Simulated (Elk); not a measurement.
# CeS: near-edge spectrum at the S L2,3 edge

```
CELL_PARAMETERS angstrom
0.00000 2.88300 2.88300
2.88300 0.00000 2.88300
2.88300 2.88300 0.00000
ATOMIC_POSITIONS crystal
Ce 0.00000 0.00000 0.00000
S 0.50000 0.50000 0.50000
```

Atoms are numbered in the order listed.

The geometry is COD entry 1525425, unchecked; take it as a test cell.

Where the f shell is localised, expect the real compound to differ from this run without U.

These are results of Elk 11.2.3 with local patches, DFT, PBE, all-electron APW+lo, Dirac cores, scalar-relativistic bands with second-variational spin-orbit coupling, not measurements.


The S 2p shell is put among the bands by a local orbital, and Im ε is summed over dipole transitions between independent particles: no core hole and no many-body shifts, Lorentzian width 0.27 eV, then smoothed by a Gaussian of σ = 0.45 eV. The mean is that of the xx, yy and zz components. Energies count from the threshold (the core level to the lowest empty state), 151 eV on the Kohn–Sham scale; measured edges lie higher. Transitions from the deeper spin–orbit partner start 1.3 eV higher, and overlap the range shown. Heights depend on the basis, and the smearing of the occupations adds weight just under the threshold. Peak positions grow less certain, by 1 to 2 eV, past some 12 eV over an onset, and fine ripples come from the finite k mesh.

(1) Where do the distinct peaks (prominence of 5 units or more within the range shown) of the orientation-averaged spectrum lie (height, with the largest as 100)?

(2) Tabulate the spectrum, scaled to 100 at the maximum of the mean.

## Answers

(1) 4.5 eV (88), 13.5 eV (100).

(2) 
| E − threshold (eV) | mean |
| --- | --- |
| -1.5 | 5 |
| -0.9 | 7 |
| -0.3 | 11 |
| 0.3 | 18 |
| 0.9 | 23 |
| 1.5 | 29 |
| 2.1 | 41 |
| 2.7 | 53 |
| 3.3 | 65 |
| 3.9 | 80 |
| 4.5 | 88 |
| 5.1 | 79 |
| 5.6 | 65 |
| 6.2 | 53 |
| 6.8 | 43 |
| 7.4 | 39 |
| 8.0 | 41 |
| 8.6 | 45 |
| 9.2 | 51 |
| 9.8 | 58 |
| 10.4 | 57 |
| 11.0 | 55 |
| 11.6 | 58 |
| 12.2 | 68 |
| 12.8 | 87 |
| 13.4 | 100 |
| 13.9 | 98 |
| 14.5 | 92 |
| 15.1 | 82 |
| 15.7 | 71 |
| 16.3 | 69 |
| 16.9 | 68 |
| 17.5 | 67 |

The Elk run behind this (2 atoms in its input) needed 7 min of wall time on one thread of AMD EPYC 9R45 (Zen 5). The command was `OMP_NUM_THREADS=1 elk`. The host was shared, so the time is rough.
